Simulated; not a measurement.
**CrAgSe2 (R3m): equation of state**

An exercise on one series of results from a longer session: the logs are not shown, and one member is left open.

Computed with an electronic-structure code (DFT PBE+U (U_eff = 3.7 eV on Cr 3d), scalar-relativistic, plane waves, PAW, unless a step's input says otherwise).

**The system as given**

Symmetry: R3m, No. 160, trigonal system. The conventional cell has a = 3.846 Å, b = 3.846 Å, c = 20.967 Å, α = 90.00°, β = 90.00°, γ = 120.00°. Around Cr (site symmetry 3m) lie 6 Se at 2.58 to 2.65 Å. Ag (site symmetry 3m) is surrounded by 4 Se at 2.54 to 2.79 Å. Se (site symmetry 3m) is surrounded by 1 Ag at 2.54 Å and 3 Cr at 2.58 Å. Se (site symmetry 3m) has 3 Cr at 2.65 Å and 3 Ag at 2.79 Å as nearest neighbours.

Structure file:

```xyz
8
Lattice="0.0000 2.2205 13.9779 -1.9230 -1.1103 13.9779 1.9230 -1.1103 13.9779" Properties=species:S:1:pos:R:3 pbc="T T T"
Cr    0.0000    0.0000   -0.0986
Ag    0.0000    0.0000    3.0348
Se    0.0000    0.0000    5.5790
Se    0.0000    0.0000   15.3241
Cr    0.0000    0.0000   20.8683
Ag    0.0000    0.0000   24.0017
Se    0.0000    0.0000   26.5459
Se    0.0000    0.0000   36.2910
```

An earlier run at PBE+U (U_eff = 3.7 eV on Cr 3d) left this cell at 22.382 Å³/atom and 0.00 GPa (8×8×8 mesh). The large moments point both ways and cancel.

Volume factors to run: 0.980, 1.020, 0.960, 1.040.

The first run:

input.yaml reads:

```yaml
crystal:
  lattice:
    - [0.0, 2.2056027146, 13.8841088511]
    - [-1.9101079815, -1.1028013573, 13.8841088511]
    - [1.9101079815, -1.1028013573, 13.8841088511]
  atoms:
    - { symbol: Cr, position: [-0.0023501478, -0.0023501478, -0.0023501478], spin: 3.68 }
    - { symbol: Ag, position: [0.0723710084, 0.0723710084, 0.0723710084] }
    - { symbol: Se, position: [0.1330438446, 0.1330438446, 0.1330438446] }
    - { symbol: Se, position: [0.3654352924, 0.3654352924, 0.3654352924] }
    - { symbol: Cr, position: [0.497649854, 0.497649854, 0.497649854], spin: -3.68 }
    - { symbol: Ag, position: [0.5723710091, 0.5723710091, 0.5723710091] }
    - { symbol: Se, position: [0.6330438451, 0.6330438451, 0.6330438451] }
    - { symbol: Se, position: [0.8654352945, 0.8654352945, 0.8654352945] }
basis:
  ecutwfc: 420
  ecutrho_ratio: 4
kpoints:
  mp_grid: { grid: [8, 8, 8] }
hamiltonian:
  xc: pbe
  hubbard:
    sites:
      - { species: Cr, l: d, u_eff: 3.7, starting_ns: start.occupation_matrices }
    ns_hold: { iters: 6 }
scf:
  occupations: { method: gaussian, width: 0.05 }
  lower_state_search: "off"
output:
  forces: true
  stress: true
  eigenvalues: true
  populations: true
magnetization:
  spin_polarized: true
relax:
  f_tol: 0.01
  max_steps: 40
  cell: { stress_tol: 0.1, fix: [volume] }
```

start.occupation_matrices holds the open shells' occupation matrices from the neighbouring geometry.

The run is started by

```bash
$ dft run input.yaml --threads 8 --pin off --max-ram 22528MiB --backend cpu --events-out ev --progress --plain --runs-dir out
```

Among the steps run: Volume × 0.980; At 1.020 of the relaxed volume; Scaling the volume by 0.960; Scaling the volume by 1.040.

One of the session's tables, all rows but one given; the rest of the session is left out.

It belongs to the step «Energy and pressure against volume». 

| volume (Å³/atom) | energy (meV/atom) | pressure (GPa) | gap (eV) | moment of atom 1 (μB) |
| --- | --- | --- | --- | --- |
| 21.487 | 6.62 | 2.46 | 0.21 | 3.27 |
| 21.935 | 1.60 | 1.17 | 0.20 | 3.31 |
| 22.382 | 0.00 | 0.00 | 0.20 | 3.34 |
| 22.830 | ? | ? | ? | ? |
| 23.278 | 5.70 | -1.97 | 0.18 | 3.41 |

Q: Estimate the row for volume (Å³/atom) = 22.830 from the others.

Worked estimate for «energy (meV/atom)». A straight line through the neighbours (22.382, 0.00) and (23.278, 5.70) gives 0.00 + (5.70 − 0.00) × (22.830 − 22.382) / (23.278 − 22.382) = 2.85; a parabola fitted to 3 rows on both sides gives 1.36.

**Answer.** energy (meV/atom): 1.48; pressure (GPa): -1.04; gap (eV): 0.19; moment of atom 1 (μB): 3.38. In «energy (meV/atom)» the line misses by +1.37 and the parabola by -0.12.

Caveats from the session: Warnings in the runs' records: anti translation declined, stability check not made.

Timing: 5 of the runs behind this (inputs of 8 atoms) needed 1.8 to 2.1 min of wall time each (median 2.1 min), on 8 threads of Intel Xeon Platinum 8488C (Sapphire Rapids). The hosts were shared, so the times are rough. The program was a development build.
